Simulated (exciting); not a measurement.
Runs of exciting sodium on SiC (Moissanite 3C). It takes space group F-43m (No. 216, cubic). Conventional cell: a = 4.358 Å, b = 4.358 Å, c = 4.358 Å, α = 90.00°, β = 90.00°, γ = 90.00°. Si (site symmetry -43m) has 4 C at 1.89 Å as nearest neighbours. C (site symmetry -43m) is surrounded by 4 Si at 1.89 Å. 

```tsv
task	level	potentials or basis	spin	k mesh	smearing	outputlevel	DOS window about the Fermi level (Ha)	reducebf	lmaxapw (and lmaxmat)	nempty	rgkmax	mesh quality	gap on the mesh (eV)
density of states	LDA	all-electron LAPW+lo, shipped species files, valence relativity iora*	collinear, ferromagnetic start	7 × 7 × 7	fermi-dirac 0.1 eV	normal	[-0.6, 0.5] Ha	0.5	10	20	6.5	not flagged	1.55
single point	LDA	all-electron LAPW+lo, shipped species files, valence relativity iora*	off	7 × 7 × 7, shifted	gaussian 0.05 eV	high	-	-	10	10	6.5	not flagged	1.55
single point	PBE0	all-electron LAPW+lo, shipped species files, valence relativity zora	off	4 × 4 × 4	gaussian 0.005 eV	-	-	-	8	30	6	coarse	3.02
band structure	RPBE+D2	all-electron LAPW+lo, shipped species files, valence relativity iora*	off	10 × 10 × 10	gaussian 0.1 eV	high	-	-	10	10	6.5	not flagged	1.37
single point	LDA	all-electron LAPW+lo, shipped species files, valence relativity iora*	off	7 × 7 × 7, shifted	gaussian 0.01 eV	low	-	-	10	10	6.5	not flagged	1.55
band structure	PBEsol	all-electron LAPW+lo, shipped species files, valence relativity iora*	off	10 × 10 × 10	fermi-dirac 0.05 eV	normal	-	-	10	10	7.5	not flagged	1.24
phonons	PBEsol	all-electron LAPW+lo, shipped species files, valence relativity zora	off	6 × 6 × 6	gaussian 0.005 eV	-	-	-	8	10	6	not flagged	1.24
band structure	LDA-PZ	all-electron LAPW+lo, shipped species files, valence relativity iora*	off	10 × 10 × 10	methfessel-paxton 0.136 eV	normal	-	-	10	10	6.5	not flagged	(a)
```

Alike in all rows: cell as given.

Task: Estimate the missing entries.

Result: (a) 1.31.

Caveats: some runs use coarse meshes; an odd mesh through Γ misses points on the zone boundary, where band edges often lie (some runs); the dispersion energy is computed afterwards and isn't part of the total energy (some runs); imaginary frequencies would show as zero here, so a zero away from Γ can hide an instability (some runs); at Γ the modes are those without the macroscopic field, so the longitudinal optical ones aren't split off (some runs).

Runs at the PBE level aren't shown here.

Cost: 8 timed runs behind this took 33 s to 27 min of wall time each (median 1.7 min), on 1 to 2 threads of various AMD EPYC, Arm Neoverse and Intel Xeon processors. Of these: LDA single point (2 runs, 2 atoms), 33 to 36 s each on 1 to 2 threads; LDA-PZ band structure (2 atoms), 72 s on one thread; RPBE+D2 band structure (2 atoms), 81 s on one thread; PBEsol band structure (2 atoms), 3.4 min on one thread; PBEsol phonon run, 3.9 min on one thread; PBE0 single point (2 atoms), 27 min on one thread. Launch command of the longest: `OMP_NUM_THREADS=1 exciting_smp`. Each time covers all that its run computed. The hosts were shared, so the times are rough.
